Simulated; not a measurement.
Runs of the program on NaFeO2. It takes space group R-3m (No. 166, trigonal). The conventional cell has a = 3.018 Å, b = 3.018 Å, c = 16.011 Å, α = 90.00°, β = 90.00°, γ = 120.00°. Around Fe (site symmetry -3m) lie 6 O at 2.06 Å. Around Na (site symmetry -3m) lie 6 O at 2.35 Å. O (site symmetry 3m) is surrounded by 3 Fe at 2.06 Å and 3 Na at 2.35 Å. The cell is a database's computed one.

| spin | fixed moment (μB) | pressure (GPa) | moment (μB) | largest force (eV/Å) |
| --- | --- | --- | --- | --- |
| collinear, ferromagnetic start | 0.8 | -13.9 | 0.80 | 1.56 |
| collinear, ferromagnetic start | 4.5 | 3.5 | 4.50 | 0.02 |
| collinear, ferromagnetic start | 6.0 | 22.2 | 6.00 | (b) |
| collinear, ferromagnetic start | 2.2 | -8.3 | 2.20 | 0.94 |
| collinear, ferromagnetic start | 3.0 | -4.2 | 3.00 | 0.64 |
| collinear, ferromagnetic start | 1.5 | -11.5 | 1.50 | 1.25 |
| collinear, program default start | 0.0 | (a) | 0.00 | 1.60 |
| collinear, ferromagnetic start | 3.8 | 0.0 | 3.80 | 0.29 |

Alike in all rows: task single point; level PBE; potentials or basis built-in PAW; cell as given; k mesh 9 × 9 × 9; cutoff (eV) 420; smearing fermi-dirac 0.05 eV.

Q: Fill in the values left out.

A: (a) -14.6; (b) 0.51.

Caveats: the total moment is fixed, so each spin has its own Fermi level; the thresholds are loose for stress; a cell with one magnetic atom can't hold antiferromagnetic order, which such compounds often take (some runs); forces of over 1 eV/Å show positions far from the minimum, so gaps and moduli don't describe the material at rest (some runs).

Run times: 8 timed runs behind this (PBE single point; inputs of 4 atoms) took 4.8 to 11 s of wall time each (median 7.2 s), on 2 threads of Arm Neoverse V1. Launch command: `dft run input.yaml --threads 2 --pin off --max-ram 5632MiB --backend cpu --events-out ev --progress --plain --runs-dir out`. The hosts were shared, and the program was a development build.
